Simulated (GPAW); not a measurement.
# Na2Te (Fm-3m) in GPAW: convergence with k mesh

Aim: find how far k mesh must go before the results for Na2Te settle, at PBE. This setting moves, with any that are tied to it; all else stays.

Everything below comes from runs of GPAW 26.7.0. Logs are shortened: lines on timing, memory, paths and dates and some standing lists are left out, and cuts for length are marked. The log counts tension as positive stress, the text compression.

### Step 1. Starting point

It takes space group Fm-3m (No. 225, cubic). Conventional cell: a = 7.314 Å, b = 7.314 Å, c = 7.314 Å, α = 90.00°, β = 90.00°, γ = 90.00°. Te (site symmetry m-3m) has 8 Na at 3.17 Å as nearest neighbours. Around Na (site symmetry -43m) lie 4 Te at 3.17 Å.

### Step 2. With k mesh 2 × 2 × 2

Input file run.py:

```python
from ase.dft.bandgap import bandgap
from ase.io import read, write
from ase.units import GPa
from gpaw import GPAW, PW

atoms = read('POSCAR')

calc = GPAW(mode=PW(800),
            xc='PBE',
            kpts={'size': (2, 2, 2), 'gamma': True},
            occupations={'name': 'fermi-dirac', 'width': 0.05},
            nbands=20,
            convergence={'density': 1e-05, 'energy': 1e-05},
            maxiter=100,
            txt='gpaw.txt')
atoms.calc = calc
energy = atoms.get_potential_energy()
forces = atoms.get_forces()
stress = atoms.get_stress()
calc.write('gs.gpw')
write('result.traj', atoms)
print(f'Energy: {energy:.6f} eV')
print('Forces (eV/A):')
print(forces.round(4))
print('Stress (GPa):', (stress / GPa).round(3))
print('Fermi level:', round(calc.get_fermi_level(), 4), 'eV')
print(f'Gap: {bandgap(calc)[0]:.4f} eV, direct: {bandgap(calc, direct=True)[0]:.4f} eV')
```

Input file POSCAR:

```
Na2Te
1.0
    0.0000000000      3.6570000000      3.6570000000
    3.6570000000      0.0000000000      3.6570000000
    3.6570000000      3.6570000000      0.0000000000
Te Na
1 2
Direct
    0.0000000000      0.0000000000      0.0000000000
    0.7500000000      0.7500000000      0.7500000000
    0.2500000000      0.2500000000      0.2500000000
```

Potentials or basis: GPAW PAW data sets (gpaw-data 1.2.1), pw.

Run with:

```sh
OMP_NUM_THREADS=1 python run.py
```

It took 9.3 s on 1 thread of Arm Neoverse V1, shared host; peak memory 0.19 GiB.

Results:

```yaml
Free_energy: -8.2479 eV
Pressure: 1.0 GPa
Band_gap_on_the_k_mesh: 2.00 eV, direct
```

### Step 3. With k mesh 3 × 3 × 3

Changes to run.py since step 2:

```diff
@@ -9,3 +9,3 @@
             xc='PBE',
-            kpts={'size': (2, 2, 2), 'gamma': True},
+            kpts={'size': (3, 3, 3), 'gamma': True},
             occupations={'name': 'fermi-dirac', 'width': 0.05},
```

POSCAR is that of step 2.

Potentials or basis: GPAW PAW data sets (gpaw-data 1.2.1), pw.

Run with:

```sh
OMP_NUM_THREADS=1 python run.py
```

Run time: 11 s. Hardware: 1 thread of Arm Neoverse V1, shared host; peak memory 0.2 GiB.

Results:

```yaml
Free_energy: -8.6169 eV
Pressure: 0.3 GPa
Band_gap_on_the_k_mesh: 2.05 eV, direct
```

### Step 4. With k mesh 4 × 4 × 4

Changes to run.py since step 3:

```diff
@@ -9,3 +9,3 @@
             xc='PBE',
-            kpts={'size': (3, 3, 3), 'gamma': True},
+            kpts={'size': (4, 4, 4), 'gamma': True},
             occupations={'name': 'fermi-dirac', 'width': 0.05},
```

POSCAR is that of step 3.

Run with:

```sh
OMP_NUM_THREADS=1 python run.py
```

Wall time 19 s (1 thread of Arm Neoverse V1, shared host); peak memory 0.21 GiB.

Results (log left out):

| Item | Value |
| --- | --- |
| Free energy | -8.6590 eV |
| Pressure | 0.1 GPa |
| Band gap on the k mesh | 2.06 eV, direct |

### Step 5. With k mesh 5 × 5 × 5

Changes to run.py since step 4:

```diff
@@ -9,3 +9,3 @@
             xc='PBE',
-            kpts={'size': (4, 4, 4), 'gamma': True},
+            kpts={'size': (5, 5, 5), 'gamma': True},
             occupations={'name': 'fermi-dirac', 'width': 0.05},
```

POSCAR is that of step 4.

Run with:

```sh
OMP_NUM_THREADS=1 python run.py
```

Wall time 23 s (1 thread of Arm Neoverse V1, shared host); peak memory 0.21 GiB.

Results (log left out):

```yaml
Free_energy: -8.6653 eV
Pressure: 0.1 GPa
Band_gap_on_the_k_mesh: 2.06 eV, direct
```

### Step 6. With k mesh 6 × 6 × 6

Changes to run.py since step 5:

```diff
@@ -9,3 +9,3 @@
             xc='PBE',
-            kpts={'size': (5, 5, 5), 'gamma': True},
+            kpts={'size': (6, 6, 6), 'gamma': True},
             occupations={'name': 'fermi-dirac', 'width': 0.05},
```

POSCAR is that of step 5.

Potentials or basis: GPAW PAW data sets (gpaw-data 1.2.1), pw.

Run with:

```sh
OMP_NUM_THREADS=1 python run.py
```

It took 34 s on 1 thread of Arm Neoverse V1, shared host; peak memory 0.23 GiB.

The run converged. Its results:

```yaml
Free_energy: -8.6663 eV
Pressure: 0.1 GPa
Band_gap_on_the_k_mesh: 2.06 eV, direct
```

### Step 7. With k mesh 7 × 7 × 7

Changes to run.py since step 6:

```diff
@@ -9,3 +9,3 @@
             xc='PBE',
-            kpts={'size': (6, 6, 6), 'gamma': True},
+            kpts={'size': (7, 7, 7), 'gamma': True},
             occupations={'name': 'fermi-dirac', 'width': 0.05},
```

POSCAR is that of step 6.

Run with:

```sh
OMP_NUM_THREADS=1 python run.py
```

Wall time 42 s (1 thread of Arm Neoverse V1, shared host); peak memory 0.24 GiB.

It converged, with:

```yaml
Free_energy: -8.6666 eV
Pressure: 0.1 GPa
Band_gap_on_the_k_mesh: 2.06 eV, direct
```

### Step 8. With k mesh 9 × 9 × 9

Changes to run.py since step 7:

```diff
@@ -9,3 +9,3 @@
             xc='PBE',
-            kpts={'size': (7, 7, 7), 'gamma': True},
+            kpts={'size': (9, 9, 9), 'gamma': True},
             occupations={'name': 'fermi-dirac', 'width': 0.05},
```

POSCAR is that of step 7.

Potentials or basis: GPAW PAW data sets (gpaw-data 1.2.1), pw.

Run with:

```sh
OMP_NUM_THREADS=1 python run.py
```

gpaw.txt:

```text
__  _  _
 | _ |_)|_||  |
 |__||  | ||/\| - 26.7.0

Input parameters:
  mode=PW(ecut=800.0),
  convergence={'density': 1e-05, 'energy': 1e-05},
  kpts=MonkhorstPack(size=(9, 9, 9), gamma=True),
  maxiter=100,
  nbands=20,
  occupations=Occupations(name='fermi-dirac', width=0.05),
  xc=XC(name='PBE')

Diagonalizing LCAO Hamiltonian
Converting LCAO to pw mode

                        Na

             Na

       Te

Atoms  # Å, Bohr magnetons
|   | symbol |        x |        y |        z |    initial magnetic moments |
|---|--------|----------|----------|----------|-----------------------------|
| 0 |     Te | 0.000000 | 0.000000 | 0.000000 | ( 0.0000,  0.0000,  0.0000) |
| 1 |     Na | 5.485500 | 5.485500 | 5.485500 | ( 0.0000,  0.0000,  0.0000) |
| 2 |     Na | 1.828500 | 1.828500 | 1.828500 | ( 0.0000,  0.0000,  0.0000) |

Unit cell  # Å
| periodic |        x |        y |        z |  lengths |    angles |
|----------|----------|----------|----------|----------|-----------|
|      yes | 0.000000 | 3.657000 | 3.657000 | 5.171779 | 60.000000 |
|      yes | 3.657000 | 0.000000 | 3.657000 | 5.171779 | 60.000000 |
|      yes | 3.657000 | 3.657000 | 0.000000 | 5.171779 | 60.000000 |

Number of symmetries: 48
Symmetry operations  # r_c * U_cc + t_c -> r_c
|    | kind |            matrix            |
|----|------|------------------------------|
|  0 |  σ   |  1, 0, 0,  1, 0,-1,  1,-1, 0 |
|  1 |  C2  |  1, 0, 0,  1,-1, 0,  1, 0,-1 |
|  2 |  E   |  1, 0, 0,  0, 1, 0,  0, 0, 1 |
|  3 |  σ   |  1, 0, 0,  0, 0, 1,  0, 1, 0 |
|  4 |  C4  |  1, 0,-1,  1, 0, 0,  1,-1, 0 |
|  5 |  S6  |  1, 0,-1,  1,-1, 0,  1, 0, 0 |
|  6 |  σ   |  1, 0,-1,  0, 1,-1,  0, 0,-1 |
|  7 |  C3  |  1, 0,-1,  0, 0,-1,  0, 1,-1 |
|  8 |  S6  |  1,-1, 0,  1, 0, 0,  1, 0,-1 |
|  9 |  C4  |  1,-1, 0,  1, 0,-1,  1, 0, 0 |
| 10 |  C3  |  1,-1, 0,  0,-1, 1,  0,-1, 0 |
| 11 |  σ   |  1,-1, 0,  0,-1, 0,  0,-1, 1 |
| 12 |  σ   |  0, 1, 0,  1, 0, 0,  0, 0, 1 |
| 13 |  C4  |  0, 1, 0,  0, 1,-1, -1, 1, 0 |
| 14 |  C3  |  0, 1, 0,  0, 0, 1,  1, 0, 0 |
| 15 |  S6  |  0, 1, 0, -1, 1, 0,  0, 1,-1 |
| 16 |  C2  |  0, 1,-1,  1, 0,-1,  0, 0,-1 |
| 17 |  σ   |  0, 1,-1,  0, 1, 0, -1, 1, 0 |
| 18 |  S4  |  0, 1,-1,  0, 0,-1,  1, 0,-1 |
| 19 |  C4  |  0, 1,-1, -1, 1, 0,  0, 1, 0 |
| 20 |  C3  |  0, 0, 1,  1, 0, 0,  0, 1, 0 |
| 21 |  σ   |  0, 0, 1,  0, 1, 0,  1, 0, 0 |
| 22 |  S6  |  0, 0, 1,  0,-1, 1, -1, 0, 1 |
| 23 |  C4  |  0, 0, 1, -1, 0, 1,  0,-1, 1 |
| 24 |  S4  |  0, 0,-1,  1, 0,-1,  0, 1,-1 |
| 25 |  C3  |  0, 0,-1,  0, 1,-1,  1, 0,-1 |
| 26 |  C2  |  0, 0,-1,  0,-1, 0, -1, 0, 0 |
| 27 |  S6  |  0, 0,-1, -1, 0, 0,  0,-1, 0 |
| 28 |  S4  |  0,-1, 1,  1,-1, 0,  0,-1, 0 |
| 29 |  C4  |  0,-1, 1,  0, 0, 1, -1, 0, 1 |
| 30 |  C2  |  0,-1, 1,  0,-1, 0,  1,-1, 0 |
| 31 |  σ   |  0,-1, 1, -1, 0, 1,  0, 0, 1 |
| 32 |  C3  |  0,-1, 0,  1,-1, 0,  0,-1, 1 |
| 33 |  S6  |  0,-1, 0,  0, 0,-1, -1, 0, 0 |
| 34 |  S4  |  0,-1, 0,  0,-1, 1,  1,-1, 0 |
| 35 |  C2  |  0,-1, 0, -1, 0, 0,  0, 0,-1 |
| 36 |  C2  | -1, 1, 0,  0, 1, 0,  0, 1,-1 |
| 37 |  S6  | -1, 1, 0,  0, 1,-1,  0, 1, 0 |
| 38 |  S4  | -1, 1, 0, -1, 0, 1, -1, 0, 0 |
| 39 |  C3  | -1, 1, 0, -1, 0, 0, -1, 0, 1 |
| 40 |  S6  | -1, 0, 1,  0, 0, 1,  0,-1, 1 |
| 41 |  C2  | -1, 0, 1,  0,-1, 1,  0, 0, 1 |
| 42 |  C3  | -1, 0, 1, -1, 1, 0, -1, 0, 0 |
| 43 |  S4  | -1, 0, 1, -1, 0, 0, -1, 1, 0 |
| 44 |  C2  | -1, 0, 0,  0, 0,-1,  0,-1, 0 |
| 45 |  i   | -1, 0, 0,  0,-1, 0,  0, 0,-1 |
| 46 |  σ   | -1, 0, 0, -1, 1, 0, -1, 0, 1 |
| 47 |  C2  | -1, 0, 0, -1, 0, 1, -1, 1, 0 |

BZ-sampling:
  Number of BZ points: 729
  Number of IBZ points: 35

  Monkhorst-Pack size: [9, 9, 9]
  Monkhorst-Pack shift: [0, 0, 0]

K-points  # in reciprocal-cell coordinates
|     |                                coordinates |     weight |
|-----|--------------------------------------------|------------|
|   0 | (  0.00000000,   0.00000000,   0.00000000) | 0.00137174 |
|   1 | (  0.11111111,   0.11111111,   0.00000000) | 0.00823045 |
|   2 | (  0.11111111,   0.11111111,   0.11111111) | 0.01097394 |
|   3 | (  0.22222222,   0.11111111,   0.11111111) | 0.01646091 |
|   4 | (  0.22222222,   0.22222222,   0.00000000) | 0.00823045 |
|   5 | (  0.22222222,   0.22222222,   0.11111111) | 0.03292181 |
|   6 | (  0.22222222,   0.22222222,   0.22222222) | 0.01097394 |
|   7 | (  0.33333333,   0.22222222,   0.11111111) | 0.03292181 |
|   8 | (  0.33333333,   0.22222222,   0.22222222) | 0.03292181 |
|   9 | (  0.33333333,   0.33333333,  -0.33333333) | 0.01646091 |
| ... |                                            |            |
|  34 | (  0.44444444,   0.44444444,   0.44444444) | 0.01097394 |

Plane wave coefficients: 5045
Cutoff: 800.0 eV

Spin-components: 1 (collinear spins)
Bands:           20
Projectors:      15
Spin-degeneracy: 2
Datatype:        complex128

Parallelization:
  kpt:    1
  domain: 1
  band:   1

Density:
  Valence electrons: 20.0
  Components: 1
  Grid points: [35 35 35]
  Charge: 0.0  # |e|

Potential:
  Grid points: [35 35 35]

species:
  Te:
    name:    Tellurium
    Z:       52.0
    valence: 6
    core:    46
    charge:  0.0  # [|e|]
    compensation charges:
      type: gauss
      rc: 0.36  # [Å]
      lmax: 2
    cutoffs:
      filter: 2.09  # [Å]
      core: 3.17  # [Å]
    projectors
    | kind |    occ | energy [eV] | rcut [Å] |
    |------|--------|-------------|----------|
    |   5s |  2.000 |     -15.089 |    1.180 |
    |   5p |  4.000 |      -5.955 |    1.196 |
    |    s |        |      12.123 |    1.180 |
    |    p |        |      21.256 |    1.196 |
    |    d |        |       0.000 |    1.238 |

    Using partial waves for Te as LCAO basis

  Na:
    name:    Sodium
    Z:       11.0
    valence: 7
    core:    4
    charge:  0.0  # [|e|]
    compensation charges:
      type: gauss
      rc: 0.37  # [Å]
      lmax: 2
    cutoffs:
      filter: 2.17  # [Å]
      core: 2.59  # [Å]
    projectors
    | kind |    occ | energy [eV] | rcut [Å] |
    |------|--------|-------------|----------|
    |   3s |  1.000 |      -2.744 |    1.201 |
    |   2p |  6.000 |     -28.672 |    1.217 |
    |   3p |  0.000 |      -0.743 |    1.217 |
    |    s |        |      24.468 |    1.201 |
    |    d |        |       0.000 |    1.238 |

    Using partial waves for Na as LCAO basis

Reference energy: -193627.904429  # eV

eigensolver:
  PPCG
  Converge bands: occupied
  niter=2

density mixing:
  MSR1-Mixer
  Pratt-step length: 0.05
  Maximum mixing coefficient: 0.75
  Old densities: 10
  SVD Regularization: 0.005
  Good broyden scale: 1.0
  Trust region scale: 1.0
  Backstep threshold: 4.0
  History deletion threshold: 6.0
  Fourier metric: weight=20.0, sigma=0.015

occupation numbers:
  Fermi-Dirac:
    width: 0.0500  # eV

poisson solver:
  ecut: 6400.0  # eV

xc functional:
  name: PBE with 2 nearest neighbor stencil

convergence criteria:
- Maximum integral of absolute [dens]ity change: 1e-05 electrons / valence electron
- Maximum [total energy] change in last 3 cyles: 1e-05 eV / valence electron
- Maximum integral of absolute [eigenst]ate change: 4e-08 eV^2 / valence electron
maximum number of iterations: 100

SCF iterations
|iter     | |      energy | eigst |  dens |
|---------|-|-------------|-------|-------|
|iter:   1| |   -8.771064 | -0.48 |       |
|iter:   2| |   -8.748413 | -2.64 | -1.23 |
|iter:   3| |   -8.660460 | -2.48 | -1.26 |
|iter:   4| |   -8.665441 | -3.80 | -1.80 |
|iter:   5| |   -8.666568 | -4.31 | -2.27 |
|iter:   6| |   -8.666617 | -5.59 | -3.13 |
|iter:   7| |   -8.666619c| -6.99 | -3.71 |
|iter:   8| |   -8.666619c| -8.53c| -4.71 |
|iter:   9| |   -8.666619c| -8.40c| -5.14c|

Converged in 9 steps
Energy contributions relative to reference atoms: (reference = -193627.904429)

Energy contributions:
  Kinetic:          14.217624
  Coulomb:         -13.903653
  Zero:              0.149365
  External:          0.000000
  Xc:               -9.129955
  Entropy:          -0.000000
  Spinorbit:         0.000000
  ----------------------------
  Free energy:      -8.666619
  Extrapolated:     -8.666619

dipole moment: (-31.124338, -31.124338, -31.124338)  # |e|*Ang

Fermi level: 1.602
Eigenvalues  # (at kpt = [0.000, 0.000, 0.000])
| band index |      eig [eV] | occ [0-2] |
|------------|---------------|-----------|
|          0 |       -22.432 |     2.000 |
|        ... |               |           |
|          2 |       -22.432 |     2.000 |
|          3 |       -22.413 |     2.000 |
|          4 |       -22.413 |     2.000 |
|          5 |       -22.413 |     2.000 |
|          6 |        -8.555 |     2.000 |
|          7 |         0.571 |     2.000 |
[... 8 lines left out ...]
|         16 |         9.442 |     0.000 |
|         17 |         9.442 |     0.000 |
|        ... |               |           |
|         19 |         9.561 |     0.000 |

Gap: 2.064 eV
Transition (v -> c):
  (s=0, k=0, n=9, [0.00, 0.00, 0.00]) -> (s=0, k=0, n=10, [0.00, 0.00, 0.00])
No difference between direct/indirect transitions

Forces  # eV/Ang
|        x |       y |       z |
|----------|---------|---------|
|  0.00000 | 0.00000 | 0.00000 |  # Te   0
| -0.00000 | 0.00000 | 0.00000 |  # Na   1
| -0.00000 | 0.00000 | 0.00000 |  # Na   2

Stress tensor  # eV/Ang^3
|         x |         y |         z |
|-----------|-----------|-----------|
| -0.000799 |  0.000000 |  0.000000 |
|  0.000000 | -0.000799 |  0.000000 |
|  0.000000 |  0.000000 | -0.000799 |

# Writing to gs.gpw (mode='')
```

Run time: 70 s. Hardware: 1 thread of Arm Neoverse V1, shared host; peak memory 0.28 GiB.

What came out:

```yaml
Free_energy: -8.6666 eV
Pressure: 0.1 GPa
Band_gap_on_the_k_mesh: 2.06 eV, direct
```

### Step 9. Result

```tsv
k mesh	energy less the tightest run, at zero smearing (meV/atom)	pressure (GPa)	gap on the mesh (eV)	SCF cycles	CPU time (s)	peak memory (GiB)
2 × 2 × 2	139.59	1.01	1.995	9	9.3	0.19
3 × 3 × 3	16.59	0.25	2.050	9	11	0.2
4 × 4 × 4	2.54	0.15	2.061	9	19	0.21
5 × 5 × 5	0.46	0.13	2.063	9	23	0.21
6 × 6 × 6	0.09	0.13	2.064	9	34	0.23
7 × 7 × 7	0.02	0.13	2.064	9	42	0.24
9 × 9 × 9	0.00	0.13	2.064	9	70	0.28
```

Against the tightest run, the energy stays within 1 meV/atom from 5 × 5 × 5 on; the pressure stays within 0.1 GPa from 4 × 4 × 4 on; the gap on the mesh stays within 0.01 eV from 4 × 4 × 4 on. Meshes of other sizes hit other points, so gaps and Fermi surfaces needn't settle smoothly. The tightest run that finished is the yardstick and may itself not be fully converged.

Caveats: spin-orbit coupling is left out, which moves the levels of the heavy elements; an odd mesh through Γ misses points on the zone boundary, where band edges often lie.
